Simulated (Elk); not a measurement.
TlBr under changes of volume

One of the cells (32.153 Å³/atom); the others are scaled copies at fixed shape and fractional positions:

```
CELL_PARAMETERS angstrom
4.00636 0.00000 0.00000
0.00000 4.00636 0.00000
0.00000 0.00000 4.00636
ATOMIC_POSITIONS crystal
Tl 0.00000 0.00000 0.00000
Br 0.50000 0.50000 0.50000
```

| Quantity | Value |
| --- | --- |
| Program | Elk 11.2.3 (patched build) |
| Functional | PBE |
| Potentials or basis | APW+lo converged |
| rgkmax | 10 |
| k mesh | 7 × 7 × 7 |
| Occupations | fermi-dirac, width 0.05 eV |
| Spin | no spin polarisation |

```tsv
volume (Å³/atom)	energy over the lowest point (meV/atom)	gap on the mesh (eV)
29.631	?	?
30.262	20.47	2.24
30.892	12.30	2.27
32.153	2.51	2.32
32.783	0.45	2.35
33.414	0.00	2.38
```

Problem. What does the run at 29.631 Å³/atom give?

Solution. Energy over the lowest point 31.19 meV/atom; gap on the mesh 2.21 eV.

Worked out: A Birch-Murnaghan fit of order 3 (a polynomial in V^(-2/3)) to the other rows has its minimum at 33.28 Å³/atom with B0 = V·E''(V) = 19.9 GPa and B' = 4.9. It gives 31.20 meV/atom at 29.631 Å³/atom, against the run's 31.19. A straight line through the other rows of the gap, of slope 1.39 eV per unit of ln V (its deformation potential), extrapolates to 2.21 eV, against the run's 2.21.

Energies are extrapolated to zero smearing.

Caveats: spin-orbit coupling is left out, which as a rule narrows the gap of such compounds by several tenths of an eV; an odd mesh through Γ misses points on the zone boundary, where band edges often lie.

Cost: 6 timed runs behind this (PBE equation of state; inputs of 2 atoms) took 35 to 41 s of wall time each (median 38 s), on 2 threads of Arm Neoverse V1. Launch command: `OMP_NUM_THREADS=2 elk`. The hosts were shared with other jobs.
